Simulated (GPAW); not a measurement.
## SiO2 and the effect of the functional

```
Si O
1.0
     4.91656    0.00000    0.00000
    -2.45828    4.25786    0.00000
     0.00000    0.00000    5.43163
Si O
3 6
Direct
  0.46880 0.00000 0.66667
  0.53120 0.53120 0.00000
  0.00000 0.46880 0.33333
  0.73144 0.14454 0.45218
  0.85546 0.58690 0.11885
  0.41310 0.26856 0.78551
  0.26856 0.41310 0.21449
  0.58690 0.85546 0.88115
  0.14454 0.73144 0.54782
```

The cell comes from a database or a generator and needn't be the stable form of this composition.

Kept alike: task band structure; k mesh 4 × 4 × 4; occupations fermi-dirac, width 0.05 eV; no spin polarisation. Program: GPAW, potentials by row: the program's PAW data sets (release 1.2.1) made for this functional (LDA); GPAW PAW data sets (gpaw-data 1.2.1) (PBE, r2SCAN on files made for PBE), cutoff 800 eV. The mesh is that of the run's cell of 9 atoms. No spin-orbit coupling.

| run | band gap (eV) | pressure (GPa) |
| --- | --- | --- |
| A | 5.990 | 9.10 |
| B | 5.751 | 1.87 |
| C | 6.683 | 3.36 |

Pressure is positive in compression; the values hold the error of the finite cutoff, so their zero can differ a little from the energy's minimum. Gaps are the smaller of the mesh's and the band path's.

Problem. The runs differ in the functional (and the potentials named above) alone: LDA; PBE; r2SCAN. Which run is which?

Solution. Run A is PBE; run B is LDA; run C is r2SCAN. The band gap runs from 5.751 (LDA) to 6.683 eV (r2SCAN). From PBE: LDA -0.239; r2SCAN +0.693. The pressure runs from 1.87 (LDA) to 9.10 GPa (PBE). From PBE: LDA -7.23; r2SCAN -5.74.

Wall-clock times with 9 atoms in the input: PBE band structure, 6.8 min; LDA band structure, 6.8 min; r2SCAN band structure, 19 min. They ran on one thread of Arm Neoverse V2. Each time covers all that its run computed. The hosts were shared with other jobs.
